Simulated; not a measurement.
CsCl-type ZrIr

**What was measured.** A cell as deposited of cubic ZrIr (space group Pm-3m), temperature not stated, from the Crystallography Open Database (1980), has a = 3.318 Å and 18.26 Å³/atom.

Method: PBEsol, scalar-relativistic; no spin polarisation; PAW, 420 eV, 10×10×10 k-mesh, Gaussian smearing of 0.05 eV. The datasets are the program's generated set soft_2.

```
CELL_PARAMETERS angstrom
3.26751 0.00000 0.00000
0.00000 3.26751 0.00000
0.00000 0.00000 3.26751
ATOMIC_POSITIONS crystal
Zr 0.00000 0.00000 0.00000
Ir 0.50000 0.50000 0.50000
```

The start was a prototype's sites filled with these elements; the Crystallography Open Database holds the compound in this structure.

The cell above was scaled in volume, its shape and atoms being fixed by the lattice's symmetry. Energies are counted from the cell above.

The cell is relaxed to zero pressure at this level.

| V (Å³/atom) | ΔE (meV/atom) | P (GPa) |
| --- | --- | --- |
| 16.75 | 19.6 | 9.2 |
| 17.09 | 4.8 | 4.4 |
| 17.44 | 0.0 | 0.0 |
| 17.79 | 4.3 | -3.9 |
| 18.14 | 16.8 | -7.5 |

Task: What do the points give for the equilibrium volume, the bulk modulus and its pressure derivative (third-order Birch–Murnaghan)?

Result: V0 = 17.45 Å³/atom, B0 = 208 GPa, B0′ = 3.5.

B0·V0 = 208.1 GPa × 17.45 Å³ = 22.67 eV/atom sets the scale: near the minimum ΔE ≈ ½ B0 V0 x², with x = V/V0 − 1, and a pressure of 2.1 GPa squeezes the volume by about 1 %. At the ends of the curve: x = −4.0 % predicts 18.4 meV/atom and the run gives 19.6; x = +4.0 % predicts 17.9 meV/atom and the run gives 16.8. The curve is steeper than the parabola on the compressed side and flatter on the expanded side: the bulk modulus rises with pressure.

**Comparison.** The computed cell (3.268 Å, 17.44 Å³/atom) differs from the database's by −4.5 % in volume, about −1.5 % in length. That is a large miss for PBEsol, or the entry is off. Spin–orbit coupling, left out, also moves the volume of such heavy elements' compounds.

These numbers lack spin–orbit coupling. The run is a metal.

Run times: 5 of the runs behind this (PBEsol single point; inputs of 2 atoms) needed 1 to 3.8 s of wall time each (median 1.1 s), on 4 threads (processor not recorded). The program was a development build.
